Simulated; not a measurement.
## In$_{2}$Se$_{3}$: iterations to self-consistency

Theory: DFT PBEsol, scalar-relativistic, plane waves, PAW.

```
In Se
1.0
     3.97541    0.00000    0.00000
     1.98610    3.44403    0.00000
     0.01644    0.02833    9.86408
In Se
2 3
Direct
  0.33315 0.33417 0.81037
  0.66685 0.66583 0.18963
  0.00000 0.00000 0.00000
  0.33344 0.33118 0.32365
  0.66656 0.66882 0.67635
```

```json
{
  "plane-wave cutoff": "420 eV",
  "Γ-centred k-mesh": "10×10×4",
  "occupation rule": "Gaussian smearing, 0.01 eV",
  "spin treatment": "unpolarised"
}
```

Each run starts from superposed atomic densities and uses the program's default quasi-Newton mixer with a history of 8, at most 120 iterations and the default threshold on the density residual; only the mixing preconditioner differs.

Q: Order these values of the mixing preconditioner from fewest iterations to most.
A. kerker
B. resta
C. kerker-dos
D. local-kerker

A: D (8 iterations), C (9 iterations), B (10 iterations), A (12 iterations).

| mixing preconditioner | iterations | converged | density residual (eV) at iterations 1, 3, 5 |
| --- | --- | --- | --- |
| kerker | 12 | yes | 2.3 0.032 0.0013 |
| kerker-dos | 9 | yes | 2.3 0.087 0.00063 |
| local-kerker | 8 | yes | 2.3 0.057 0.00034 |
| resta | 10 | yes | 2.3 0.03 0.00088 |

Cost: 4 runs of about 1.6 core-minutes in all, on AMD EPYC 9R45 (Zen 5) (shared hosts).